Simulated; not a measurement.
Molecular dynamics on a 1×1×1 supercell (4 atoms) of TlBiTe2 (R-3m), relaxed with r2SCAN. Forces come from PBE: Langevin thermostat and barostat (NPT), 300 K, steps of 1 fs. Computed, non-magnetic; the trajectory is short and the cell small, so nothing here is a converged average.

```yaml
crystal:
  lattice:
    - [2.277386798, 1.3148498809, 7.9388563412]
    - [-2.277386798, 1.3148498809, 7.9388563412]
    - [0.0, -2.6296997617, 7.9388563412]
  atoms:
    - { symbol: Tl, position: [0.0, 0.0, 0.0] }
    - { symbol: Bi, position: [0.5, 0.5, 0.5] }
    - { symbol: Te, position: [0.7591329969, 0.7591329969, 0.7591329969] }
    - { symbol: Te, position: [0.2408670031, 0.2408670031, 0.2408670031] }
kpoints:
  mp_grid: { grid: [4, 4, 4] }
hamiltonian:
  xc: pbe
scf:
  occupations: { method: fermi_dirac, width: 0.026 }
md:
  ensemble: npt_langevin
  temperature: 300
  timestep: 1.0
  n_steps: 40
  initial_velocities: maxwell_boltzmann
  seed: 1027
```

Run as `dft run input.yaml --threads 4 --pin off --max-ram 3686MiB --backend cpu --events-out ev --progress --plain --runs-dir out`.

Question: What wall time did it need on 4 threads of Arm Neoverse V1 (shared host), and what peak of host memory did it reach?

Answer: About 2.7 min, with a peak of 0.64 GiB.

Question: How do temperature and energy develop?

Answer: The temperature goes from 225 K to 143 K in 40 fs. The first value is 3/4 of the setting, since velocities are drawn without the motion of the centre of mass and T is counted over all atoms.
```csv
step,t (fs),T (K),free energy F from step 0 (meV/atom),kinetic energy (meV/atom),pressure (GPa),volume (Å³/atom),largest force (eV/Å)
0,0,225,0.0,29.1,0.65,35.66,0.05
1,1,229,0.0,29.6,0.65,35.66,0.06
2,2,211,0.0,27.3,0.65,35.67,0.07
3,3,194,0.0,25.1,0.64,35.67,0.07
4,4,199,0.1,25.7,0.65,35.67,0.08
5,5,192,0.2,24.9,0.66,35.66,0.09
6,6,191,0.2,24.7,0.66,35.66,0.09
7,7,212,0.3,27.4,0.67,35.67,0.10
8,8,229,0.3,29.6,0.67,35.68,0.11
9,9,205,0.4,26.5,0.65,35.69,0.11
10,10,198,0.4,25.6,0.64,35.71,0.12
11,11,209,0.4,27.1,0.63,35.73,0.13
12,12,211,0.5,27.3,0.61,35.76,0.14
13,13,211,0.5,27.2,0.59,35.79,0.14
14,14,236,0.5,30.5,0.56,35.83,0.15
15,15,244,0.5,31.5,0.52,35.88,0.16
16,16,252,0.5,32.6,0.48,35.94,0.17
17,17,305,0.5,39.4,0.45,36.00,0.18
18,18,293,0.5,37.8,0.40,36.05,0.18
19,19,291,0.6,37.6,0.38,36.09,0.19
20,20,289,0.7,37.3,0.35,36.13,0.20
21,21,286,0.8,36.9,0.32,36.18,0.20
22,22,280,0.9,36.2,0.28,36.23,0.21
23,23,281,1.0,36.3,0.24,36.28,0.21
24,24,269,1.2,34.8,0.19,36.34,0.22
25,25,241,1.3,31.2,0.12,36.41,0.22
26,26,247,1.4,31.9,0.06,36.49,0.23
27,27,222,1.6,28.7,-0.03,36.57,0.23
28,28,236,1.9,30.6,-0.10,36.67,0.24
29,29,240,2.2,31.0,-0.20,36.78,0.25
30,30,258,2.6,33.3,-0.30,36.90,0.25
31,31,246,3.1,31.8,-0.41,37.02,0.26
32,32,237,3.6,30.6,-0.50,37.14,0.26
33,33,245,4.2,31.6,-0.60,37.25,0.26
34,34,233,4.9,30.1,-0.70,37.38,0.27
35,35,238,5.5,30.8,-0.78,37.48,0.27
36,36,199,6.1,25.8,-0.85,37.56,0.27
37,37,161,6.5,20.8,-0.90,37.61,0.28
38,38,147,6.7,19.0,-0.91,37.63,0.28
39,39,170,6.8,22.0,-0.89,37.63,0.28
40,40,143,6.8,18.5,-0.87,37.61,0.29
```

Positions (Å) and forces (eV/Å) at step 40:
```
cell (Å): 2.318 1.338 8.081; -2.318 1.338 8.081; 0.000 -2.677 8.081
Tl  -0.018   0.087   0.032     0.002  -0.055  -0.101
Bi  -0.023  -0.011  12.100     0.044   0.019   0.282
Te   0.026  -0.044  18.470    -0.025   0.042  -0.116
Te   0.031  -0.031   5.837    -0.021  -0.006  -0.065
```
